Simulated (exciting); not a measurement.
# AlAs (F-43m) in exciting: reference runs

Reference runs on AlAs: the cell as given.

All numbers are computed with exciting sodium; they aren't measurements. Logs are shortened: lines on timing, memory, paths and dates and some standing lists are left out, and cuts for length are marked.

**1. Starting point**

Symmetry: F-43m, No. 216, cubic system. The conventional cell has a = 5.661 Å, b = 5.661 Å, c = 5.661 Å, α = 90.00°, β = 90.00°, γ = 90.00°. Around As (site symmetry -43m) lie 4 Al at 2.45 Å. Around Al (site symmetry -43m) lie 4 As at 2.45 Å.

**2. Single point, PBE**

Input file input.xml:

```xml
<input>
  <title>AlAs</title>
  <structure speciespath="./" tshift="false">
    <crystal scale="1">
      <basevect>0.000000000000 5.348680823141 5.348680823141</basevect>
      <basevect>5.348680823141 0.000000000000 5.348680823141</basevect>
      <basevect>5.348680823141 5.348680823141 0.000000000000</basevect>
    </crystal>
    <species speciesfile="As.xml" rmt="2">
      <atom coord="0.750000000000 0.750000000000 0.750000000000"/>
    </species>
    <species speciesfile="Al.xml" rmt="2">
      <atom coord="0.000000000000 0.000000000000 0.000000000000"/>
    </species>
  </structure>
  <groundstate do="fromscratch" ngridk="8 8 8" rgkmax="9" gmaxvr="14" lmaxapw="10" lmaxmat="10" lmaxvr="8" xctype="GGA_PBE" stype="Fermi Dirac" swidth="0.00183747" nempty="10" ValenceRelativity="iora*" epsengy="1e-05" epspot="1e-05" maxscl="60" tforce="true" outputlevel="normal"/>
  <properties>
    <chargedensityplot>
      <plot3d>
        <box grid="21 21 21">
          <origin coord="0 0 0"/>
          <point coord="1 0 0"/>
          <point coord="0 1 0"/>
          <point coord="0 0 1"/>
        </box>
      </plot3d>
    </chargedensityplot>
    <elfplot>
      <plot3d>
        <box grid="21 21 21">
          <origin coord="0 0 0"/>
          <point coord="1 0 0"/>
          <point coord="0 1 0"/>
          <point coord="0 0 1"/>
        </box>
      </plot3d>
    </elfplot>
    <exccplot>
      <plot3d>
        <box grid="21 21 21">
          <origin coord="0 0 0"/>
          <point coord="1 0 0"/>
          <point coord="0 1 0"/>
          <point coord="0 0 1"/>
        </box>
      </plot3d>
    </exccplot>
  </properties>
</input>
```

Potentials or basis: all-electron LAPW+lo, shipped species files, valence relativity iora*.

Command:

```console
$ OMP_NUM_THREADS=1 exciting_smp
```

INFO.OUT:

```text
================================================================================
EXCITING SODIUM started
[... 10 lines left out ...]

 Lattice vectors (cartesian) :
      0.0000000000      5.3486808231      5.3486808231
      5.3486808231      0.0000000000      5.3486808231
      5.3486808231      5.3486808231      0.0000000000

 Reciprocal lattice vectors (cartesian) :
     -0.5873584081      0.5873584081      0.5873584081
      0.5873584081     -0.5873584081      0.5873584081
      0.5873584081      0.5873584081     -0.5873584081

 Unit cell volume                           :     306.0342570188
 Brillouin zone volume                      :       0.8105308728

 Species :    1 (As)
     parameters loaded from                 :    As.xml
     name                                   :    arsenic
     nuclear charge                         :     -33.00000000
     electronic charge                      :      33.00000000
     atomic mass                            :  136573.72190000
     muffin-tin radius                      :       2.00000000
     # of radial points in muffin-tin       :     350

     atomic positions (lattice) :
       1 :   0.75000000  0.75000000  0.75000000

 Species :    2 (Al)
     parameters loaded from                 :    Al.xml
     name                                   :    aluminium
     nuclear charge                         :     -13.00000000
     electronic charge                      :      13.00000000
     atomic mass                            :   49184.33493000
     muffin-tin radius                      :       2.00000000
     # of radial points in muffin-tin       :     300

     atomic positions (lattice) :
       1 :   0.00000000  0.00000000  0.00000000

 Total number of atoms per unit cell        :       2

 Spin treatment                             :    spin-unpolarised

 Number of Bravais lattice symmetries       :      48
 Number of crystal symmetries               :      24

 k-point grid                               :       8    8    8
 Total number of k-points                   :      43
 k-point set is reduced with crystal symmetries

 R^MT_min * |G+k|_max (rgkmax)              :       9.00000000
 Species with R^MT_min                      :       1 (As)
 Maximum |G+k| for APW functions            :       4.50000000
 Maximum |G| for potential and density      :      14.00000000

 G-vector grid sizes                        :      36    36    36
 Total number of G-vectors                  :   14211

 Maximum angular momentum used for
     APW functions                          :      10
     computing H and O matrix elements      :      10
     potential and density                  :       8
     inner part of muffin-tin               :       2

 Total nuclear charge                       :     -46.00000000
 Total electronic charge                    :      46.00000000
 Total core charge                          :      22.00000000
 Total valence charge                       :      24.00000000

 Number of empty states                     :      10
 Total number of valence states             :      23

 Maximum Hamiltonian size                   :     510
 Maximum number of plane-waves              :     489
 Total number of local-orbitals             :      21

 Exchange-correlation type                  :      20
[... 23 lines left out ...]
+ SCF iteration number :    1                                                  +
++++++++++++++++++++++++++++++++++++++++++++++++++++++++++++++++++++++++++++++++
 Total energy                               :     -2506.84340125
 _______________________________________________________________
 Fermi energy                               :         0.17581902
 Kinetic energy                             :      2553.31742537
 Coulomb energy                             :     -4957.57341814
 Exchange energy                            :      -100.47279977
 Correlation energy                         :        -2.11460871

 DOS at Fermi energy (states/Ha/cell)       :         0.00000008

 Electron charges :
     core                                   :        22.00000000
     core leakage                           :         0.00297343
     valence                                :        24.00000000
     interstitial                           :         4.59965916
     charge in muffin-tin spheres :
                  atom     1    As          :        30.56686919
                  atom     2    Al          :        10.83347166
     total charge in muffin-tins            :        41.40034084
     total charge                           :        46.00000000

 Estimated fundamental gap                  :         0.07038693
        valence-band maximum at    1      0.0000  0.0000  0.0000
     conduction-band minimum at   27      0.5000  0.5000  0.0000

++++++++++++++++++++++++++++++++++++++++++++++++++++++++++++++++++++++++++++++++
+ SCF iteration number :    2                                                  +
++++++++++++++++++++++++++++++++++++++++++++++++++++++++++++++++++++++++++++++++
 Total energy                               :     -2505.19404174
 _______________________________________________________________
 Fermi energy                               :         0.18049888
 Kinetic energy                             :      2554.41575564
 Coulomb energy                             :     -4957.06079371
 Exchange energy                            :      -100.43402449
 Correlation energy                         :        -2.11497918

 DOS at Fermi energy (states/Ha/cell)       :         0.00000062

 Electron charges :
     core                                   :        22.00000000
     core leakage                           :         0.00297650
     valence                                :        24.00000000
     interstitial                           :         4.63911333
     charge in muffin-tin spheres :
                  atom     1    As          :        30.50064420
                  atom     2    Al          :        10.86024247
     total charge in muffin-tins            :        41.36088667
     total charge                           :        46.00000000
[... 406 lines left out ...]
++++++++++++++++++++++++++++++++++++++++++++++++++++++++++++++++++++++++++++++++
+ SCF iteration number :   15                                                  +
++++++++++++++++++++++++++++++++++++++++++++++++++++++++++++++++++++++++++++++++
 Total energy                               :     -2503.95473122
 _______________________________________________________________
 Fermi energy                               :         0.18741378
 Kinetic energy                             :      2555.29814229
 Coulomb energy                             :     -4956.72858930
 Exchange energy                            :      -100.40839835
 Correlation energy                         :        -2.11588586

 DOS at Fermi energy (states/Ha/cell)       :         0.00000755

 Electron charges :
     core                                   :        22.00000000
     core leakage                           :         0.00295846
     valence                                :        24.00000000
     interstitial                           :         4.68889724
     charge in muffin-tin spheres :
                  atom     1    As          :        30.42835896
                  atom     2    Al          :        10.88274379
     total charge in muffin-tins            :        41.31110276
     total charge                           :        46.00000000

 Estimated fundamental gap                  :         0.05332541
        valence-band maximum at    1      0.0000  0.0000  0.0000
     conduction-band minimum at   27      0.5000  0.5000  0.0000

 RMS change in effective potential (target) :  0.242399E-08  ( 0.100000E-04)
 Absolute change in total energy   (target) :  0.561919E-06  ( 0.100000E-04)
 Charge distance                   (target) :  0.721347E-09  ( 0.100000E-04)
 Abs. change in max-nonIBS-force   (target) :   0.00000      ( 0.500000E-04)

++++++++++++++++++++++++++++++++++++++++++++++++++++++++++++++++++++++++++++++++
| Convergency criteria checked for the last 2 iterations                       +
| Convergence targets achieved. Performing final SCF iteration                 +
++++++++++++++++++++++++++++++++++++++++++++++++++++++++++++++++++++++++++++++++
 Total energy                               :     -2503.95473145
 _______________________________________________________________
 Fermi energy                               :         0.18741378
 Kinetic energy                             :      2555.29814225
 Coulomb energy                             :     -4956.72858948
 Exchange energy                            :      -100.40839836
 Correlation energy                         :        -2.11588586

 DOS at Fermi energy (states/Ha/cell)       :         0.00000755

 Electron charges :
     core                                   :        22.00000000
     core leakage                           :         0.00295846
     valence                                :        24.00000000
     interstitial                           :         4.68889724
     charge in muffin-tin spheres :
                  atom     1    As          :        30.42835896
                  atom     2    Al          :        10.88274379
     total charge in muffin-tins            :        41.31110276
     total charge                           :        46.00000000

 Estimated fundamental gap                  :         0.05332541
        valence-band maximum at    1      0.0000  0.0000  0.0000
     conduction-band minimum at   27      0.5000  0.5000  0.0000

++++++++++++++++++++++++++++++++++++++++++++++++++++++++++++++++++++++++++++++++
+ Self-consistent loop stopped                                                 +
++++++++++++++++++++++++++++++++++++++++++++++++++++++++++++++++++++++++++++++++
 STATE.OUT is written

--------------------------------------------------------------------------------
- Writing atomic positions and forces                                          -
--------------------------------------------------------------------------------

 Atomic positions (lattice) :
 atom     1  As  :     0.75000000    0.75000000    0.75000000
 atom     2  Al  :     0.00000000    0.00000000    0.00000000

 Total atomic forces including IBS (cartesian) :
 atom     1  As  :    -0.00000000    0.00000000    0.00000000
 atom     2  Al  :     0.00000000    0.00000000    0.00000000

 Atomic force components including IBS (cartesian) :
 atom     1  As  :    -0.00000000    0.00000000    0.00000000   HF force
                 :    -0.00000000   -0.00000000   -0.00000000   core correction
                 :    -0.00000000    0.00000000   -0.00000000   IBS correction
 atom     2  Al  :     0.00000000   -0.00000000   -0.00000000   HF force
                 :     0.00000000    0.00000000    0.00000000   core correction
                 :     0.00000000   -0.00000000    0.00000000   IBS correction

********************************************************************************
* Groundstate module stopped                                                   *
********************************************************************************

================================================================================
| EXCITING SODIUM stopped                                                      =
================================================================================
```

It took 3.5 min on 1 thread of Arm Neoverse V2, shared host; peak memory 0.14 GiB.

What came out:

```yaml
Free_energy: -68136.0793 eV
Band_gap_on_the_k_mesh: 1.45 eV, indirect (least direct gap 2.05 eV)
All_electrons_inside_the_program's_atomic_spheres: As 30.43; Al 10.88 (radii As 2.0, Al 2.0 bohr)
```
